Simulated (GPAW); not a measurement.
**MoS2: relaxation of cell and atoms with PBEsol**

MoS2, a slab with vacuum:

```
Mo S
1.0
     3.18413    0.00000    0.00000
    -1.59206    2.75753    0.00000
     0.00000    0.00000   17.33460
Mo S
1 2
Cartesian
  0.0000 0.0000 0.0000
  0.0000 1.8384 15.7833
  0.0000 1.8384 1.5513
```

```
Program             : GPAW 26.7.0
Task                : relaxation of cell and atoms
Functional          : PBEsol
Potentials or basis : PAW data sets generated in the run's folder for this functional
Cutoff              : 600 eV
Basis               : pw
k mesh              : 7 × 7 × 2
Occupations         : fermi-dirac, width 0.05 eV
Spin                : no spin polarisation
Maxiter             : 150
Optimizer           : BFGS
Fmax                : 0.02 eV/Å
Max steps           : 60
Convergence         : density=1e-05 forces=0.0001
```

```json
{
 "Relaxed volume": "49.36 Å³/atom",
 "Relaxed cell": "a = 3.139 Å, b = 3.139 Å, c = 17.355 Å, α = 90.00°, β = 90.00°, γ = 120.00°",
 "Space group after relaxing (to 0.05 Å)": "P-6m2 (No. 187)",
 "Energy gained by relaxing": "6.2 meV/atom",
 "Ionic steps": "6",
 "Largest force after relaxing": "0.007 eV/Å",
 "Band gap on the k mesh": "2.10 eV, indirect (least direct gap 2.27 eV)"
}
```

Forces in eV/Å, atoms in the order of the input:
```
Mo   0.000  0.000  0.000
S    0.000  0.000 -0.007
S    0.000  0.000  0.007
```

The path:
| step | energy change (eV) | largest force (eV/Å) | pressure (GPa) | volume (Å³) |
| --- | --- | --- | --- | --- |
| 1 | 0.0000 | 0.1490 | -1.19 | 152.20 |
| 2 | -0.0064 | 0.0397 | -0.85 | 151.39 |
| 3 | -0.0149 | 0.1944 | 0.03 | 149.10 |
| 4 | -0.0166 | 0.1699 | 0.10 | 148.66 |
| 5 | -0.0187 | 0.0288 | 0.05 | 148.02 |
| 6 | -0.0187 | 0.0066 | 0.00 | 148.08 |

Final structure:
```yaml
crystal:
  lattice:
    - [3.13893, 0.00000, 0.00000]
    - [-1.56946, 2.71839, 0.00000]
    - [0.00000, 0.00000, 17.35466]
  atoms:
    - { symbol: Mo, position: [0.00000, 0.00000, 0.00000] }
    - { symbol: S, position: [0.33333, 0.66667, 0.91020] }
    - { symbol: S, position: [0.33333, 0.66667, 0.08980] }
```

Levels at points of the mesh, in eV from the valence-band top:
| k point | band 11 | band 12 | band 13 | band 14 | band 15 | band 16 |
| --- | --- | --- | --- | --- | --- | --- |
| (0.00, 0.00, 0.00) | -1.36 | -1.36 | 0.00 | 2.97 | 2.97 | 3.25 |
| (0.00, 0.00, 0.50) | -1.36 | -1.36 | 0.00 | 2.97 | 2.97 | 3.25 |

Run time: 3 min on 1 thread of Arm Neoverse V2 (shared host), peak memory 0.28 GiB.

Caveat: the real-space grid changes only in steps as the cell moves. A hybrid or GW would open this gap; PBEsol tends to underestimate it.
